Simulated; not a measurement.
A 5-atom cell of BaZn2P2 started from a crystallographic database was relaxed with 4 functionals in a plane-wave code, cell and atoms free, the symmetry of the start kept (meshes: PBE 8×8×8, r2SCAN 8×8×8, PBEsol 8×8×8, LDA 8×8×8). Calculated for a static, non-magnetic cell.

The LDA result:
```cif
data_structure
_symmetry_space_group_name_H-M 'I4/mmm'
_symmetry_Int_Tables_number 139
_cell_length_a 3.9215
_cell_length_b 3.9215
_cell_length_c 12.8440
_cell_angle_alpha 90.000
_cell_angle_beta 90.000
_cell_angle_gamma 90.000
_cell_volume 197.52
loop_
_atom_site_label
_atom_site_type_symbol
_atom_site_symmetry_multiplicity
_atom_site_Wyckoff_symbol
_atom_site_fract_x
_atom_site_fract_y
_atom_site_fract_z
_atom_site_occupancy
Ba1 Ba 2 a 0.00000 0.00000 0.00000 1
Zn1 Zn 4 d 0.00000 0.50000 0.25000 1
P1 P 4 e 0.00000 0.00000 0.36158 1
```

The symmetry is I4/mmm (No. 139, tetragonal); conventional cell a = 3.921 Å, c = 12.844 Å, 19.75 Å³ an atom. Ba is surrounded by 8 P at 3.29 Å; Zn is surrounded by 4 P at 2.43 Å; P is surrounded by 4 Zn at 2.43 Å and 4 Ba at 3.29 Å.

**Question.** Order the functionals by the relaxed volume, smallest first.
A. r2SCAN
B. PBE
C. PBEsol
D. LDA

**Answer.** D (19.75 Å³/atom), C (20.40 Å³/atom), A (21.27 Å³/atom), B (21.52 Å³/atom).

**Question.** How does the cell change with PBE?

**Answer.** a = 4.029 Å, c = 13.256 Å; the volume differs by +9.0 % from LDA's. Ba is surrounded by 8 P at 3.40 Å; Zn is surrounded by 4 P at 2.49 Å; P is surrounded by 4 Zn at 2.49 Å and 4 Ba at 3.40 Å.

**Question.** How does the cell change with r2SCAN?

**Answer.** a = 4.001 Å, c = 13.286 Å; the volume differs by +7.7 % from LDA's. Ba has 8 P at 3.40 Å; Zn has 4 P at 2.47 Å; P has 4 Zn at 2.47 Å and 4 Ba at 3.40 Å.

**Question.** Held at the r2SCAN cell, what mean stress do LDA and PBE find, and does its sign point to their own minimum?

**Answer.** Yes. LDA -4.28 GPa, and its relaxed volume is -7.1 % from r2SCAN's; PBE +1.17 GPa, and its relaxed volume is +1.2 % from r2SCAN's. Compression counts positive, so a positive stress asks for a larger cell.

The cell is metallic with PBE, PBEsol, LDA, and these meshes limit the relaxed cells of a metal.

Wall-clock times with 5 atoms in the input: LDA single point, 9.2 s; PBE band structure, 9.3 s; PBE relaxation, 16 s; PBEsol relaxation, 17 s; LDA relaxation, 20 s; r2SCAN relaxation, 28 s. They ran on 2 threads (processor not recorded). Launch command: `dft run input.yaml --threads 2 --pin off --max-ram 18432MiB --backend cpu --events-out ev --progress --plain --runs-dir out`. The times give a sense of scale, and aren't a controlled comparison. The program was a development build.
